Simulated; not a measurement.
# Ba2N: the effect of exx share

Crystal: Ba2N.

```xyz
3
Lattice="2.0145 1.1631 7.4750 -2.0145 1.1631 7.4750 0.0000 -2.3261 7.4750" Properties=species:S:1:pos:R:3 pbc="T T T"
Ba    0.0000    0.0000   16.4494
Ba    0.0000    0.0000    5.9756
N     0.0000    0.0000    0.0000
```

Alike in all runs:

```yaml
Program: an electronic-structure code
Task: single point
Functional: r2SCAN0 form with a typed share of exact exchange
Potentials_or_basis: built-in PAW
Cutoff: "500 eV (not typed: the program's choice for these potentials)"
k_mesh: 5 × 5 × 5
Occupations: fermi-dirac, width 0.05 eV
Spin: no spin polarisation
Share_of_exact_exchange: 0.5
```

Q: One run gave: pressure -0.2 GPa; largest force 0.27 eV/Å. Which exx share did it use?
A. 0.15
B. 0.5
C. 0.25
D. 0.35
E. 0.1

A: E.

```tsv
exx share	functional	pressure (GPa)	largest force (eV/Å)
0	r2SCAN0 form with a typed share of exact exchange	-0.3	0.23
0.1	r2SCAN0 form with a typed share of exact exchange	-0.2	0.27
0.15	r2SCAN0 form with a typed share of exact exchange	-0.2	0.30
0.25	r2SCAN0	-0.3	0.36
0.35	r2SCAN0 form with a typed share of exact exchange	-0.4	0.41
0.5	r2SCAN0 form with a typed share of exact exchange	-0.6	0.49
```

Caveats: all runs use coarse meshes; the PAW data sets come from PBE, with cores solved anew for the run's functional, which leaves a small shift of forces and pressure; the thresholds are loose for stress (some runs).

Time and hardware: 6 timed runs behind this (inputs of 3 atoms) took 4.6 s to 6.6 min of wall time each (median 2.5 min), on 2 threads of Intel Xeon Platinum 8488C (Sapphire Rapids). Among them: r2SCAN0 single point, 6.2 min. Launch command: `dft run input.yaml --threads 2 --pin off --max-ram 5632MiB --backend cpu --events-out ev --progress --plain --runs-dir out`. The hosts were shared, and the program was a development build.
